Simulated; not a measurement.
**What moves the pressure of HfOs?**

```yaml
crystal:
  lattice:
    - [3.23900, 0.00000, 0.00000]
    - [0.00000, 3.23900, 0.00000]
    - [0.00000, 0.00000, 3.23900]
  atoms:
    - { symbol: Hf, position: [0.00000, 0.00000, 0.00000] }
    - { symbol: Os, position: [0.50000, 0.50000, 0.50000] }
```

Atoms are numbered in the order listed.

The cell is COD entry 1523505, as deposited and not checked against the literature; nothing was relaxed.

These are results of an electronic-structure code, DFT, PBE, all-electron LAPW, scalar-relativistic, not measurements.

Settings: a Γ-centred 13×13×13 k mesh, Fermi–Dirac smearing of 0.08 eV, basis error target 0.5 meV/atom, no spin polarisation.

Spin–orbit coupling is off unless a change turns it on.

In this reference run the pressure is 4.6 GPa (positive in compression). Each change below is made alone, on the same k mesh, with fractional coordinates held unless an atom is moved; x, y and z are the Cartesian axes.

Q: One change shifts the pressure by 0.0 GPa. Which?
A. functional lda
B. functional pbesol
C. spin-orbit coupling on
D. volume scaled by 0.975
E. no relativity
F. functional r2scan

A: C. The others give: functional lda, -13.1 GPa; no relativity, +16.1 GPa; volume scaled by 0.975, +6.4 GPa; functional pbesol, -7.8 GPa; functional r2scan, -3.5 GPa.

Run times: 7 timed runs behind this (inputs of 2 atoms) needed 41 s to 9.3 min of wall time each (median 50 s), on one thread (processor not recorded). The program was a development build.
